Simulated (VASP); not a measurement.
# PrO (Fm-3m) in VASP: notebook

The runs below take PrO through single point, relaxation of cell and atoms, with PBE.

Everything below comes from runs of VASP 6.6.1. Logs are shortened: lines on timing, memory, paths and dates and some standing lists are left out, and cuts for length are marked.

## Step 1: The structure

Symmetry: Fm-3m, No. 225, cubic system. The conventional cell has a = 5.079 Å, b = 5.079 Å, c = 5.079 Å, α = 90.00°, β = 90.00°, γ = 90.00°. Pr (site symmetry m-3m) has 6 O at 2.54 Å as nearest neighbours. Around O (site symmetry m-3m) lie 6 Pr at 2.54 Å.

The cell comes from a database or a generator and needn't be the stable form of this composition.

## Step 2: Single point, PBE, collinear spin, ferromagnetic start

INCAR

```
PREC = Accurate
ENCUT = 520
EDIFF = 1E-6
ISMEAR = -1
SIGMA = 0.05
LREAL = F
LASPH = T
NELM = 150
ALGO = Normal
ISIF = 2
LWAVE = F
LCHARG = T
ISPIN = 2
MAGMOM = 3.5 0
LORBIT = 11
LMAXMIX = 6
GGA = PE
LELF = T
LVHAR = T
```

KPOINTS

```
Automatic mesh
0
Gamma
  9 9 9
```

POSCAR

```
PrO
1.0
    0.0000000000      2.5393665511      2.5393665511
    2.5393665511      0.0000000000      2.5393665511
    2.5393665511      2.5393665511      0.0000000000
Pr O
1 1
Direct
    0.0000000000      0.0000000000      0.0000000000
    0.5000000000      0.5000000000      0.5000000000
```

Potentials or basis: VASP PAW PBE potentials, release 64 (Pr, O).

Command:

```
> cat potpaw_PBE.64/Pr/POTCAR potpaw_PBE.64/O/POTCAR > POTCAR
> mpirun -np 1 vasp_std > vasp.out
```

OUTCAR:

```text
PREC = Accurate
   ENCUT = 520
   EDIFF = 1E-6
   ISMEAR = -1
   LREAL = F
   LASPH = T
   NELM = 150
   ISIF = 2
   ISPIN = 2
   LORBIT = 11
   GGA = PE

 ion  position               nearest neighbor table
   1  0.000  0.000  0.000-   2 2.54   2 2.54   2 2.54   2 2.54   2 2.54   2 2.54
   2  0.500  0.500  0.500-   1 2.54   1 2.54   1 2.54   1 2.54   1 2.54   1 2.54

  LATTYP: Found a face centered cubic cell.
 ALAT       =     5.0787331022

  Lattice vectors:

 A1 = (   0.0000000000,   2.5393665511,   2.5393665511)
 A2 = (   2.5393665511,   0.0000000000,   2.5393665511)
 A3 = (   2.5393665511,   2.5393665511,   0.0000000000)

Analysis of symmetry for initial positions (statically):
=====================================================================
 Subroutine PRICEL returns:
 Original cell was already a primitive cell.

 Routine SETGRP: Setting up the symmetry group for a
 face centered cubic supercell.

 Subroutine GETGRP returns: Found 48 space group operations
 (whereof 48 operations were pure point group operations)
 out of a pool of 48 trial point group operations.

The static configuration has the point symmetry O_h .

Analysis of symmetry for dynamics (positions and initial velocities):
=====================================================================
 Subroutine PRICEL returns:
 Original cell was already a primitive cell.

 Routine SETGRP: Setting up the symmetry group for a
 face centered cubic supercell.

 Subroutine GETGRP returns: Found 48 space group operations
 (whereof 48 operations were pure point group operations)
 out of a pool of 48 trial point group operations.

The dynamic configuration has the point symmetry O_h .

Analysis of structural, dynamic, and magnetic symmetry:
=====================================================================
 Subroutine PRICEL returns:
 Original cell was already a primitive cell.

 Routine SETGRP: Setting up the symmetry group for a
 face centered cubic supercell.

 Subroutine GETGRP returns: Found 48 space group operations
 (whereof 48 operations were pure point group operations)
 out of a pool of 48 trial point group operations.

The overall configuration has the point symmetry O_h .

 Subroutine INISYM returns: Found 48 space group operations
 (whereof 48 operations are pure point group operations),
 and found     1 'primitive' translations

----------------------------------------------------------------------------------------

                                     Primitive cell

  volume of cell :      32.7496

  direct lattice vectors                    reciprocal lattice vectors
     0.000000000  2.539366551  2.539366551    -0.196899498  0.196899498  0.196899498
     2.539366551  0.000000000  2.539366551     0.196899498 -0.196899498  0.196899498
     2.539366551  2.539366551  0.000000000     0.196899498  0.196899498 -0.196899498

  length of vectors
     3.591206616  3.591206616  3.591206616     0.341039935  0.341039935  0.341039935

  position of ions in fractional coordinates (direct lattice)
     0.000000000  0.000000000  0.000000000
     0.500000000  0.500000000  0.500000000

  ion indices of the primitive-cell ions
   primitive index   ion index
                 1           1
                 2           2

----------------------------------------------------------------------------------------

 KPOINTS: Automatic mesh

Automatic generation of k-mesh.
 Grid dimensions read from file:
 generate k-points for:    9    9    9

 Generating k-lattice:

  Cartesian coordinates                     Fractional coordinates (reciprocal lattice)
    -0.021877722  0.021877722  0.021877722     0.111111111  0.000000000  0.000000000
     0.021877722 -0.021877722  0.021877722     0.000000000  0.111111111  0.000000000
     0.021877722  0.021877722 -0.021877722     0.000000000  0.000000000  0.111111111

  Length of vectors
     0.037893326  0.037893326  0.037893326

  Shift w.r.t. Gamma in fractional coordinates (k-lattice)
     0.000000000  0.000000000  0.000000000

 Subroutine IBZKPT returns following result:
 ===========================================

 Found     35 irreducible k-points:

 Following reciprocal coordinates:
            Coordinates               Weight
  0.000000  0.000000  0.000000      1.000000
  0.111111  0.000000  0.000000      8.000000
  0.222222  0.000000  0.000000      8.000000
  0.333333  0.000000  0.000000      8.000000
  0.444444  0.000000  0.000000      8.000000
  0.111111  0.111111  0.000000      6.000000
[... 16 lines left out ...]
 -0.333333  0.333333  0.000000     12.000000
  0.444444  0.444444  0.000000      6.000000
 [... further k-points ...]
   k-points           NKPTS =     35   k-points in BZ     NKDIM =     35   number of bands    NBANDS=     15
   number of dos      NEDOS =    301   number of ions     NIONS =      2
   total plane-waves  NPLWV =  21952
   dimension x,y,z NGX =    28 NGY =   28 NGZ =   28
   dimension x,y,z NGXF=    56 NGYF=   56 NGZF=   56
   ions per type =               1   1
   NGX,Y,Z   is equivalent  to a cutoff of  12.96, 12.96, 12.96 a.u.
   NGXF,Y,Z  is equivalent  to a cutoff of  25.92, 25.92, 25.92 a.u.
 SYSTEM =  unknown system
   PREC   = accura    normal or accurate (medium, high low for compatibility)
   ISTART =      0    job   : 0-new  1-cont  2-samecut
   ICHARG =      2    charge: 1-file 2-atom 10-const
   ISPIN  =      2    spin polarized calculation?
   LNONCOLLINEAR =      F non collinear calculations
   LSORBIT =      F    spin-orbit coupling
   LASPH  =      T    aspherical Exc in radial PAW
   ENCUT  =  520.0 eV  38.22 Ry    6.18 a.u.   6.68  6.68  6.68*2*pi/ulx,y,z
   NELM   =    150;   NELMIN=  2; NELMDL= -5     # of ELM steps
   EDIFF  = 0.1E-05   stopping-criterion for ELM
   LREAL  =      F    real-space projection
   EDIFFG = 0.1E-04   stopping-criterion for IOM
   NSW    =      0    number of steps for IOM
   IBRION =     -1    ionic relax: 0-MD 1-quasi-New 2-CG
   NFREE  =      0    steps in history (QN), initial steepest desc. (CG)
   ISIF   =      2    stress and relaxation
   ISYM   =      2    0-nonsym 1-usesym 2-fastsym
   POTIM  = 0.5000    time-step for ionic-motion
   TEBEG  =    0.0;   TEEND  =   0.0 temperature during run
   PSTRESS=    0.0 pullay stress
   NELECT =      19.0000    total number of electrons
   NUPDOWN=      -1.0000    fix difference up-down
   EMIN   =  10.00;   EMAX   =-10.00  energy-range for DOS
   EFERMI =   0.00;   METHOD = LEGACY
   ISMEAR =    -1;   SIGMA  =   0.05  broadening in eV -4-tet -1-fermi 0-gaus
   EFERMI_NEDOS =   21; number of points for ismear=-14 and -15
   IALGO  =     38    algorithm
   IMIX   =      4    mixing-type and parameters
     AMIX     =   0.40;   BMIX     =  1.00
     AMIX_MAG =   1.60;   BMIX_MAG =  1.00
  volume/ion in A,a.u.               =      16.37       110.50
  Fermi-wavevector in a.u.,A,eV,Ry     =   1.365392  2.580216 25.365272  1.864295
  Thomas-Fermi vector in A             =   2.491624
   LORBIT       =     11    0 simple, 1 ext, 2 COOP (PROOUT), +10 PAW based schemes
   GGA     = PE    functional components
   LHFCALC =     F    Hartree Fock is set to
   AEXX    =    0.0000 exact exchange contribution
   IVDW    =     0    specifies the selected vdW correction
   LEPSILON=     F    determine dielectric tensor
   LRPA    =     F    only Hartree local field effects (RPA)
 spin polarized calculation
  energy-cutoff  :      520.00
  volume of cell :       32.75
 maximum number of plane-waves:       899
   NGX = 13   NGY = 13   NGZ = 13

 number of electron      18.9999992 magnetization       2.4324000

 Free energy of the ion-electron system (eV)
  ---------------------------------------------------
  ext. energy  EPLUGINS =         0.00000000
  ---------------------------------------------------
  free energy    TOTEN  =       -16.30424146 eV

  energy without entropy =      -16.24460029  energy(sigma->0) =      -16.27442087

 E-fermi :   8.4959     XC(G=0): -11.3699

 val. band max:        8.4949239591   @ k =   0.4444   0.4444   0.0000
 cond. band min:       8.4974111379   @ k =   0.4444   0.3333   0.0000
 fundamental gap:      0.0024871789
 Fermi energy:         8.4958681704

 spin component 1

 k-point     1 :       0.0000    0.0000    0.0000
  band No.  band energies     occupation
      1     -27.7481      1.00000
      2     -10.6267      1.00000
      3      -9.0622      1.00000
      4      -9.0622      1.00000
      5      -9.0622      1.00000
      6       4.0943      1.00000
      7       4.0943      1.00000
      8       4.0943      1.00000
      9       8.4744      0.60571
     10       8.6453      0.04792
     11       8.6453      0.04792
     12       8.6454      0.04789
     13       8.8787      0.00047
     14       9.4641      0.00000
     15       9.4642      0.00000
[... 397 lines left out ...]
 k-point    24 :       0.4444    0.4444    0.0000
  band No.  band energies     occupation
      1     -27.4346      1.00000
      2     -11.1301      1.00000
      3     -10.2135      1.00000
      4      -9.6598      1.00000
      5      -9.6598      1.00000
      6       4.3367      1.00000
      7       4.3367      1.00000
      8       4.4329      1.00000
      9       6.3774      1.00000
     10       8.2774      0.98749
     11       8.4949      0.50473
     12       8.4949      0.50472
     13       8.8273      0.00132
     14       9.2130      0.00000
     15       9.2948      0.00000

 [... further k-points ...]

 spin component 2

 k-point     1 :       0.0000    0.0000    0.0000
  band No.  band energies     occupation
      1     -26.7141      1.00000
      2     -10.6818      1.00000
      3      -8.2348      1.00000
      4      -8.2348      1.00000
      5      -8.2348      1.00000
      6       4.1082      1.00000
      7       4.1082      1.00000
      8       4.1082      1.00000
      9       9.4604      0.00000
     10       9.5872      0.00000
     11      10.1288      0.00000
     12      10.1288      0.00000
     13      10.1293      0.00000
     14      10.5146      0.00000
     15      10.5146      0.00000
[... 397 lines left out ...]
 k-point    24 :       0.4444    0.4444    0.0000
  band No.  band energies     occupation
      1     -26.3782      1.00000
      2     -11.0297      1.00000
      3      -9.6290      1.00000
      4      -8.8587      1.00000
      5      -8.8587      1.00000
      6       4.3857      1.00000
      7       4.3857      1.00000
      8       4.5084      1.00000
      9       7.0625      1.00000
     10       9.9175      0.00000
     11      10.2189      0.00000
     12      10.2189      0.00000
     13      10.2542      0.00000
     14      10.2888      0.00000
     15      10.6735      0.00000

 [... further k-points ...]

------------------------ aborting loop because EDIFF is reached ----------------------------------------

  FORCE on cell =-STRESS in cart. coord.  units (eV):
  Direction    XX          YY          ZZ          XY          YZ          ZX
  --------------------------------------------------------------------------------------
  -------------------------------------------------------------------------------------
  Total       -0.8930126     -0.8930126     -0.8930126      0.0000000      0.0000000      0.0000000
  in kB      -43.6879839    -43.6879839    -43.6879839      0.0000000      0.0000000      0.0000000
  external PRESSURE =     -43.6879839 kB  Pullay stress =       0.0000000 kB

 VOLUME and BASIS-vectors are now :
 -----------------------------------------------------------------------------
  energy-cutoff  :      520.00
  volume of cell :       32.75
      direct lattice vectors                 reciprocal lattice vectors
     0.000000000  2.539366551  2.539366551    -0.196899498  0.196899498  0.196899498
     2.539366551  0.000000000  2.539366551     0.196899498 -0.196899498  0.196899498
     2.539366551  2.539366551  0.000000000     0.196899498  0.196899498 -0.196899498

 POSITION                                       TOTAL-FORCE (eV/Angst)
 -----------------------------------------------------------------------------------
      0.00000      0.00000      0.00000         0.000000      0.000000      0.000000
      2.53937      2.53937      2.53937        -0.000000      0.000000     -0.000000
 -----------------------------------------------------------------------------------
    total drift:                                0.000000      0.000000      0.000000

  FREE ENERGIE OF THE ION-ELECTRON SYSTEM (eV)
  ---------------------------------------------------
  free  energy   TOTEN  =       -16.3042414603 eV

  energy  without entropy=      -16.2446002888  energy(sigma->0) =      -16.27442087

 total charge

# of ion       s       p       d       f       tot
--------------------------------------------------
    1        1.950   5.368   0.543   2.211  10.073
    2        1.561   3.400   0.000   0.000   4.961
--------------------------------------------------
tot          3.512   8.768   0.543   2.211  15.034

 magnetization (x)

# of ion       s       p       d       f       tot
--------------------------------------------------
    1       -0.018  -0.037   0.102   2.064   2.111
    2       -0.003  -0.061   0.000   0.000  -0.064
--------------------------------------------------
tot         -0.021  -0.098   0.102   2.064   2.047
```

Wall time 1.7 min (1 thread of AMD EPYC 7R43 (Zen 3), shared host); peak memory 0.17 GiB.

Results:

```yaml
Free_energy: -16.3042 eV
Pressure: -4.4 GPa
Band_gap_on_the_k_mesh: none (metal or under the smearing width)
Net_moment: 2.43 μB per cell
Site_moments: Pr +2.11; O -0.06 μB
Valence_electrons_inside_the_program's_atomic_spheres: Pr 10.07; O 4.96
```

Levels at points of the mesh, in eV from the Fermi level:
Spin up:
```
           k point  band 7  band 8  band 9  band 10  band 11  band 12  band 13  band 14  band 15
(0.00, 0.00, 0.00)   -4.40   -4.40   -0.02     0.15     0.15     0.15     0.38     0.97     0.97
```
Spin down:
```csv
k point,band 6,band 7,band 8,band 9,band 10,band 11
"(0.00, 0.00, 0.00)",-4.39,-4.39,-4.39,0.96,1.09,1.63
```

Caveat: the magnetic or orbital state may not be the lowest; spin-orbit coupling is left out, which moves the levels of the heavy elements; without U or exact exchange the f levels are misplaced, which can shift volumes. With open d or f shells a metallic result of PBE can be an artefact of self-interaction; +U or a hybrid may open a gap.

(Part 1 of 2 ends here.)
